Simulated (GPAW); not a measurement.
Runs of GPAW 26.7.0 on AlRu. It takes space group Pm-3m (No. 221, cubic). Conventional cell: a = 2.992 Å, b = 2.992 Å, c = 2.992 Å, α = 90.00°, β = 90.00°, γ = 90.00°. Ru (site symmetry m-3m) has 8 Al at 2.59 Å as nearest neighbours. Around Al (site symmetry m-3m) lie 8 Ru at 2.59 Å. 

```csv
task,level,potentials or basis,spin,cell,k mesh,band path,band points,spin axis theta (degrees),spin axis phi (degrees),soc after scf,gap on the mesh (eV),pressure (GPa),relaxed volume (Å³/atom)
band structure,PBEsol,"PAW data sets generated in the run's folder for this functional, pw","SOC, no magnetisation",as given,7 × 7 × 7,"GXMGRX,MR",60,0,0,second variation,-,-2.5,-
band structure,revPBE,"the program's PAW data sets (release 1.2.1) made for this functional, pw",off,as given,9 × 9 × 9,"GXMGRX,MR",80,-,-,-,-,(b),-
band structure,PBEsol,"PAW data sets generated in the run's folder for this functional, pw",off,as given,9 × 9 × 9,"GXMGRX,MR",100,-,-,-,-,(a),-
band structure,LDA,"the program's PAW data sets (release 1.2.1) made for this functional, pw",off,as given,9 × 9 × 9,"GXMGRX,MR",100,-,-,-,-,-7.6,-
relaxation of cell and atoms,PBE,"GPAW PAW data sets (gpaw-data 1.2.1), pw",off,relaxed,9 × 9 × 9,-,-,-,-,-,none,-0.1,13.60
relaxation of cell and atoms,LDA,"the program's PAW data sets (release 1.2.1) made for this functional, pw",off,relaxed,9 × 9 × 9,-,-,-,-,-,none,0.2,12.91
relaxation of cell and atoms,RPBE,"the program's PAW data sets (release 1.2.1) made for this functional, pw",off,relaxed,9 × 9 × 9,-,-,-,-,-,none,0.2,(c)
relaxation of cell and atoms,revPBE,"the program's PAW data sets (release 1.2.1) made for this functional, pw",off,relaxed,9 × 9 × 9,-,-,-,-,-,none,0.1,13.77
```

Alike in all rows: cutoff (eV) 600; smearing fermi-dirac 0.05 eV.

Question: Estimate the missing entries.

Answer: (a) -2.6; (b) 6.0; (c) 13.83.

Caveats: the real-space grid changes only in steps as the cell moves (some runs); spin-orbit coupling was added after a scalar SCF, so levels and gaps hold it while energy, forces, pressure and moments don't (some runs); this program's spin-orbit splittings come out too wide for heavy elements (some runs).

A k mesh can miss the band edges, and rows without SOC leave out spin-orbit coupling on Ru.

A gap of «none» marks a metal or a gap under the smearing width.

Wall time of the runs with 2 atoms in the input: revPBE band structure, 32 s; PBEsol band structure (2 runs), 27 to 41 s each; LDA band structure, 37 s; RPBE cell relaxation, 41 s; revPBE cell relaxation, 42 s; PBE cell relaxation, 1.7 min; LDA cell relaxation, 1.7 min. They ran on one thread of Arm Neoverse V1. The times give a sense of scale, and aren't a controlled comparison. The hosts were shared with other jobs.
